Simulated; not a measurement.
The system is Pa.

```
CELL_PARAMETERS angstrom
-1.96250 1.96250 1.61900
1.96250 -1.96250 1.61900
1.96250 1.96250 -1.61900
ATOMIC_POSITIONS crystal
Pa 0.00000 0.00000 0.00000
```

Base run:

| Property | Result |
| --- | --- |
| Program | unnamed code |
| Functional | LDA |
| Potentials or basis | all-electron LAPW, scalar-relativistic |
| Cutoff | 206 eV (chosen from the basis error) |
| Basis error allowed | 0.001 eV/atom |
| k mesh | 11 × 11 × 11 |
| Occupations | gaussian, width 0.1 eV |
| Spin | no spin polarisation |

Its results: band gap on the k mesh none (metal or under the smearing width); pressure -8.1 GPa.

**Question.** The run is repeated on the same cell with these changes: functional from LDA to RPBE; occupations from gaussian, width 0.1 eV to gaussian, width 0.05 eV. What comes out?

**Answer.** Band gap on the k mesh none (metal or under the smearing width); pressure 1.0 GPa.

Caveats: an open f shell can end in a state above the lowest; spin-orbit coupling is left out, which moves the levels of the heavy elements.

Wall-clock times: LDA single point, 11 s; RPBE single point, 12 s. They ran on 2 threads of Intel Xeon Platinum 8259CL (Skylake/Cascade Lake). The times give a sense of scale, and aren't a controlled comparison. The hosts were shared, so the times are rough. The program was a development build.
